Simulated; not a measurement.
PbSO3 (started from an entry of an open crystallographic database), relaxed with r2SCAN+rVV10. The symmetry is P2_1/m (No. 11, monoclinic); a = 4.489 Å, b = 5.311 Å, c = 6.275 Å, β = 105.5° in the conventional setting, 14.42 Å³ an atom. Around Pb lie 9 O at 2.57–2.86 Å; around S lie 3 O at 1.53–1.54 Å; around O lie 1 S at 1.53 Å and 3 Pb at 2.69–2.86 Å; around O lie 1 S at 1.54 Å and 3 Pb at 2.57–2.81 Å.

```cif
data_structure
_symmetry_space_group_name_H-M 'P2_1/m'
_symmetry_Int_Tables_number 11
_cell_length_a 4.4891
_cell_length_b 5.3108
_cell_length_c 6.2748
_cell_angle_alpha 90.000
_cell_angle_beta 105.490
_cell_angle_gamma 90.000
_cell_volume 144.16
loop_
_atom_site_label
_atom_site_type_symbol
_atom_site_symmetry_multiplicity
_atom_site_Wyckoff_symbol
_atom_site_fract_x
_atom_site_fract_y
_atom_site_fract_z
_atom_site_occupancy
Pb1 Pb 2 e 0.64863 0.25000 0.27656 1
S1 S 2 e 0.08684 0.75000 0.17284 1
O1 O 2 e 0.73498 0.75000 0.13499 1
O2 O 4 f 0.19836 0.52281 0.32556 1
```

The questions ask for values computed with a plane-wave code on this geometry. (Simulation; no magnetic order is allowed.)

Given (6×6×4 mesh): With PBE the gap is 3.39 eV and direct, at Y₂.

Q: What does PBE+SOC give for the gap (6×6×4 mesh)?

A: PBE+SOC gives a direct gap of 2.86 eV at Y₂. The gap differs by -0.53 eV from PBE's.

Q: What does r2SCAN give for the gap (6×6×4 mesh)?

A: With r2SCAN the gap is 3.83 eV and direct, at Y₂. The gap differs by +0.44 eV from PBE's.

Q: How does the gap change from PBE to HSE06 (4×4×4)?

A: With HSE06 the gap is 4.52 eV and direct, at Y₂. The gap differs by +1.13 eV from PBE's.

Q: Estimate the gap with PBE0 on 4×4×4.

A: With PBE0 the gap is 5.24 eV and direct, at Y₂. The gap differs by +1.85 eV from PBE's.

Q: What are ε∞ and the Born charges with r2SCAN?

A: The clamped-ion dielectric constant comes out as a tensor with principal values 4.13, 4.20, 4.30. Born charges, averaged over directions: Pb +3.58, S +2.61, O -2.07 to -2.05 e. The program notes that the ground state's band table doesn't vouch for all the bands that the response reads.

Only the levels marked +SOC include spin-orbit coupling.

The meshes of the hybrids are coarse, so their gaps aren't converged to the digits shown.

Timing: 8 timed runs behind this (inputs of 10 atoms) needed 14 s to 3.4 min of wall time each (median 74 s), on 2 threads of AMD EPYC 7R13 (Zen 3), plus one NVIDIA H100 GPU for 4 of the runs. For example: PBE band structure, 14 s on 2 threads; r2SCAN single point, 21 s on 2 threads; HSE06 single point, 78 s on one NVIDIA H100 GPU, with 2 threads; PBE0 single point, 86 s on one NVIDIA H100 GPU, with 2 threads; r2SCAN+rVV10 relaxation, 3.4 min on 2 threads. Launch command of the longest: `dft run input.yaml --threads 2 --pin off --max-ram 29491MiB --backend cpu --events-out ev --progress --plain --runs-dir out`. The times give a sense of scale, and aren't a controlled comparison. The hosts were shared, and the program was a development build.
